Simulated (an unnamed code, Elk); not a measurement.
How settings move the results for Ra

```
Ra
1.0
    -2.57400    2.57400    2.57400
     2.57400   -2.57400    2.57400
     2.57400    2.57400   -2.57400
Ra
1
Direct
  0.00000 0.00000 0.00000
```

The conventional cell has a = 5.148 Å, b = 5.148 Å, c = 5.148 Å, α = 90.00°, β = 90.00°, γ = 90.00°. Ra (atom 1) is surrounded by 8 Ra at 4.46 Å.

The cell is COD entry 1509139, as deposited and not checked against the literature; nothing was relaxed.

No spin–orbit coupling, which matters for the heavy atoms here.

Sphere radii of the base run: Ra 3.00 bohr.

These are results of DFT, PBE, all-electron APW+lo, Dirac cores, scalar-relativistic bands (Elk 11.2.3 with local patches), not measurements.

Numerical set-up: a Γ-centred 8×8×8 k mesh, Fermi–Dirac smearing of 0.0272 eV, R·Kmax = 8 on the mean sphere radius, lmax = 10, no spin polarisation; Elk's stock basis has no local orbital for empty d or f shells, so empty levels can lie too high; the unnamed code's LAPW agrees with Elk's plain run of this crystal in finding no gap (where the two part, Elk's levels and gaps are left out). One setting is then changed at a time.

```json
{"rgkmax": "8.0 (base)", "free energy less the base's (meV/atom)": "0.0", "Ra 1s below the Fermi level (eV)": "104020.73", "charge in the sphere of Ra (e)": "85.637", "loops": "17", "basis size at Γ": "159"}
{"rgkmax": "6", "free energy less the base's (meV/atom)": "?", "Ra 1s below the Fermi level (eV)": "104020.82", "charge in the sphere of Ra (e)": "85.603", "loops": "15", "basis size at Γ": "73"}
{"rgkmax": "9", "free energy less the base's (meV/atom)": "-18.1", "Ra 1s below the Fermi level (eV)": "104020.72", "charge in the sphere of Ra (e)": "85.639", "loops": "17", "basis size at Γ": "219"}
{"rgkmax": "10", "free energy less the base's (meV/atom)": "-22.1", "Ra 1s below the Fermi level (eV)": "104020.72", "charge in the sphere of Ra (e)": "85.639", "loops": "17", "basis size at Γ": "339"}
{"rgkmax": "4.5", "free energy less the base's (meV/atom)": "?", "Ra 1s below the Fermi level (eV)": "104021.18", "charge in the sphere of Ra (e)": "85.454", "loops": "13", "basis size at Γ": "37"}
{"rgkmax": "8.5", "free energy less the base's (meV/atom)": "-12.3", "Ra 1s below the Fermi level (eV)": "104020.73", "charge in the sphere of Ra (e)": "85.638", "loops": "17", "basis size at Γ": "195"}
```

Problem. What belongs in the row "6", column "free energy less the base's (meV/atom)"?

Solution. 425.

Problem. Give the missing entry: row "4.5", column "free energy less the base's (meV/atom)".

Solution. 3306.

Wall times: unnamed code, 14 s, on one thread (processor not recorded). Time covers all that its run computed. The unnamed code was a development build.
